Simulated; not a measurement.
## Clamped-ion strain scan in ZrS$_{2}$

Level of theory: DFT PBE, scalar-relativistic, plane waves, PAW. Settings: plane waves to 420 eV, k-mesh 12×12×6 (Γ-centred), Gaussian smearing 0.05 eV. No spin polarisation. Energies are free energies at this smearing, counted from the undisturbed cell; pressure is positive in compression.

The starting cell (as given, not relaxed at this level; it stands at 3.0 GPa):

```yaml
crystal:
  lattice:
    - [3.63000, 0.00000, 0.00000]
    - [-1.81500, 3.14367, 0.00000]
    - [0.00000, 0.00000, 5.85000]
  atoms:
    - { symbol: Zr, position: [0.00000, 0.00000, 0.00000] }
    - { symbol: S, position: [0.33333, 0.66667, 0.24920] }
    - { symbol: S, position: [0.66667, 0.33333, 0.75080] }
```

The cell holds layers and no dispersion correction was added, so their binding is poorly described.

The cell is strained by ε times the Voigt pattern (0, 0, 0, 0, 0, 1) (xx, yy, zz, yz, xz, xy; engineering shear) with fractional coordinates fixed.

```csv
ε,ΔE (meV/atom)
-0.0200,1.8
-0.0100,0.4
0.0000,0.0
0.0025,0.0
0.0050,0.1
0.0075,0.3
0.0125,0.7
0.0150,1.0
0.0175,1.4
```

**Question.** Predict the pressure (GPa) at each point.

**Answer.**
```
      ε  pressure (GPa)
-0.0200             3.0
-0.0100             3.0
 0.0000             3.0
 0.0025             3.0
 0.0050             3.0
 0.0075             3.0
 0.0125             3.0
 0.0150             3.0
 0.0175             3.0
```

Run times: 9 of the runs behind this (PBE single point; inputs of 3 atoms) needed 5.5 to 36 s of wall time each (median 26 s), on one thread of Arm Neoverse V1 or Intel Xeon Platinum 8259CL (Skylake/Cascade Lake). Launch command: `dft run input.yaml --threads 1 --pin off --max-ram 2560MiB --backend cpu --events-out ev --progress --plain --runs-dir out`. The hosts were shared, so the times are rough. The program was a development build.
